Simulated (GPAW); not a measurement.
Runs of GPAW 26.7.0 on CaC2. It takes space group I4/mmm (No. 139, tetragonal). The conventional cell has a = 3.869 Å, b = 3.869 Å, c = 6.404 Å, α = 90.00°, β = 90.00°, γ = 90.00°. Ca (site symmetry 4/mmm) has 10 C at 2.58 to 2.81 Å as nearest neighbours. C (site symmetry 4mm) has 1 C at 1.25 Å as nearest neighbours. The cell comes from a database or a generator and needn't be the stable form of this composition.

```csv
task,level,potentials or basis,cell,k mesh,cutoff (eV),smearing,optimizer,fmax,max steps,convergence,ranks,gap on the mesh (eV),pressure (GPa),relaxed volume (Å³/atom),largest force (eV/Å)
relaxation of cell and atoms,PBEsol+D3(BJ)+ATM,"PAW data sets generated in the run's folder for this functional, pw",relaxed,6 × 6 × 6,800,fermi-dirac 0.05 eV,BFGS,0.02 eV/Å,60,density=1e-05 forces=0.0001,-,0.95,0.0,(b),0.01
relaxation of cell and atoms,PBEsol+D3,"PAW data sets generated in the run's folder for this functional, pw",relaxed,6 × 6 × 6,800,fermi-dirac 0.05 eV,BFGS,0.02 eV/Å,60,density=1e-05 forces=0.0001,-,1.00,0.0,15.22,0.01
dielectric tensor,LDA,"the program's PAW data sets (release 1.2.1) made for this functional, pw",as given,8 × 8 × 8,600,fermi-dirac 0.001 eV,-,-,-,-,-,1.19,-,-,-
band structure,r2SCAN,"GPAW PAW data sets (gpaw-data 1.2.1), pw",as given,6 × 6 × 6,800,fermi-dirac 0.05 eV,-,-,-,-,-,1.66,(a),-,0.10
```

Alike in all rows: no spin polarisation.

**Question.** Estimate the missing entries.

**Answer.** (a) -0.3; (b) 15.02.

Caveats: the real-space grid changes only in steps as the cell moves (some runs); the long-wavelength limit can be off by a per cent or two (some runs); an odd mesh through Γ misses points on the zone boundary, where band edges often lie (some runs); the PAW data sets were made with another functional, which shifts forces and pressure a little (some runs).

Time and hardware: 4 timed runs behind this (inputs of 3 atoms) took 3.2 to 12 min of wall time each, on one thread of Arm Neoverse V2 or Intel Xeon 6975P-C (Granite Rapids). For example: r2SCAN band structure, 3.2 min; PBEsol+D3 cell relaxation, 3.8 min. Each time covers all that its run computed. The hosts were shared, so the times are rough.
